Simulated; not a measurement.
**KIO3 under changes of volume**

One of the cells (18.476 Å³/atom); the others are scaled copies at fixed shape and fractional positions:

```
CELL_PARAMETERS angstrom
3.15510 1.82160 2.67900
-3.15510 1.82160 2.67900
0.00000 -3.64319 2.67900
ATOMIC_POSITIONS crystal
I 0.00474 0.00474 0.00474
K 0.50579 0.50579 0.50579
O 0.05734 0.59998 0.03538
O 0.03538 0.05734 0.59998
O 0.59998 0.03538 0.05734
```

The cell comes from a database or a generator and needn't be the stable form of this composition.

- Program: an electronic-structure code
- Functional: PBE
- Potentials or basis: built-in PAW
- Cutoff: 420 eV (not typed: the program's choice for these potentials)
- k mesh: 6 × 6 × 6
- Occupations: fermi-dirac, width 0.05 eV
- Spin: no spin polarisation

| volume (Å³/atom) | energy over the lowest point (meV/atom) | pressure (GPa) | gap on the mesh (eV) | largest force (eV/Å) |
| --- | --- | --- | --- | --- |
| 17.368 | 21.71 | 6.3 | 2.61 | 1.740 |
| 17.737 | 9.85 | 4.1 | 2.60 | 1.102 |
| 18.107 | 2.79 | 2.1 | 2.58 | 0.512 |
| 18.476 | 0.00 | 0.3 | 2.57 | 0.049 |
| 18.846 | 1.06 | -1.2 | 2.55 | 0.534 |
| 19.216 | ? | ? | ? | ? |
| 19.585 | 13.02 | -3.9 | 2.51 | 1.425 |

Problem. What does the run at 19.216 Å³/atom give?

Solution. Energy over the lowest point 5.56 meV/atom; pressure -2.6 GPa; gap on the mesh 2.53 eV; largest force 0.997 eV/Å.

Worked out: A Birch-Murnaghan fit of order 3 (a polynomial in V^(-2/3)) to the other rows has its minimum at 18.55 Å³/atom with B0 = V·E''(V) = 81 GPa and B' = 4.7 at fixed shape and positions, which overstates the stiffness. It gives 5.52 meV/atom at 19.216 Å³/atom, against the run's 5.56, and -dE/dV = -2.6 GPa, against -2.6. A straight line through the other rows of the gap, of slope -0.833 eV per unit of ln V (its deformation potential), gives 2.53 eV, against the run's 2.53.

Energies are extrapolated to zero smearing.

Caveats: spin-orbit coupling is left out, which moves the levels of the heavy elements; forces of over 1 eV/Å show positions far from the minimum, so gaps and moduli don't describe the material at rest (some runs).

A mesh can miss the band edges.

Cost: 7 timed runs behind this (PBE single point; inputs of 5 atoms) took 5.2 to 6.8 s of wall time each (median 5.4 s), on 2 threads of Arm Neoverse V1. Launch command: `dft run input.yaml --threads 2 --pin off --max-ram 5120MiB --backend cpu --events-out ev --progress --plain --runs-dir out`. The hosts were shared, and the program was a development build.
